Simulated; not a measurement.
Cu3Pd under pressure

The calculation used DFT PBEsol, scalar-relativistic, plane waves, PAW. Plane waves to 420 eV; Γ-centred k mesh 12×12×12; Fermi-Dirac smearing of 0.15 eV. No spin polarisation. Phonons by linear response, acoustic sum rule imposed.

The cell, relaxed at this level:
```cif
data_structure
_symmetry_space_group_name_H-M 'P 1'
_symmetry_Int_Tables_number 1
_cell_length_a 3.6549
_cell_length_b 3.6549
_cell_length_c 3.6549
_cell_angle_alpha 90.000
_cell_angle_beta 90.000
_cell_angle_gamma 90.000
_cell_volume 48.83
loop_
_atom_site_label
_atom_site_type_symbol
_atom_site_fract_x
_atom_site_fract_y
_atom_site_fract_z
_atom_site_occupancy
Cu1 Cu 0.00000 0.50000 0.50000 1
Cu2 Cu 0.50000 0.00000 0.50000 1
Cu3 Cu 0.50000 0.50000 0.00000 1
Pd1 Pd 0.00000 0.00000 0.00000 1
```

In a metal, frequencies and elastic constants depend on the k mesh and the smearing, soft modes and shear constants most.

The cell is relaxed again at 8 and 25 GPa. How do volume, gap and optical modes at Γ (cm⁻¹, counted from the lowest optical one; a degenerate one stands once) change?

## Answers

```csv
,0 GPa,8 GPa,25 GPa
V/V0,1.000,0.960,0.898
gap (eV),0.00,0.00,0.00
mode 1,152,165,187
mode 4,184,200,228
mode 7,250,274,316
```

Run times: 3 timed runs behind this (PBEsol phonon) needed 6.5 to 8.2 min of wall time each, on one thread of Arm Neoverse V1 or Arm Neoverse V2. Launch command: `dft run input.yaml --threads 1 --pin off --max-ram 3072MiB --backend cpu --events-out ev --progress --plain --runs-dir out`. The hosts were shared with other jobs. The program was a development build.
